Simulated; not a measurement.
## RbBr: the effect of functional

RbBr:

```
Rb Br
1.0
     0.00000    3.44970    3.44970
     3.44970    0.00000    3.44970
     3.44970    3.44970    0.00000
Rb Br
1 1
Cartesian
  0.0000 0.0000 0.0000
  3.4497 3.4497 3.4497
```

The cell isn't the ideal one: volume scaled by 1.02.

Alike in all runs:

- Program: an electronic-structure code
- Task: single point
- Potentials or basis: all-electron LAPW, scalar-relativistic
- Cutoff: 117 eV (chosen from the basis error)
- Basis error allowed: 0.001 eV/atom
- k mesh: 7 × 7 × 7
- Occupations: fermi-dirac, width 0.05 eV
- Spin: no spin polarisation

**Question.** One run gave: gap on the mesh 4.92 eV; pressure 0.2 GPa. Which functional did it use?
A. PBEsol
B. LDA
C. r2SCAN

**Answer.** C.

| functional | gap on the mesh (eV) | pressure (GPa) |
| --- | --- | --- |
| LDA | 3.90 | -1.4 |
| PBEsol | 4.17 | -0.3 |
| r2SCAN | 4.92 | 0.2 |

Caveats: an odd mesh through Γ misses points on the zone boundary, where band edges often lie.

Wall-clock times with 2 atoms in the input: LDA single point, 4.6 s; PBEsol single point, 5 s; r2SCAN single point, 6.6 s. They ran on one thread of Arm Neoverse V1. The times give a sense of scale, and aren't a controlled comparison. The hosts were shared with other jobs. The program was a development build.
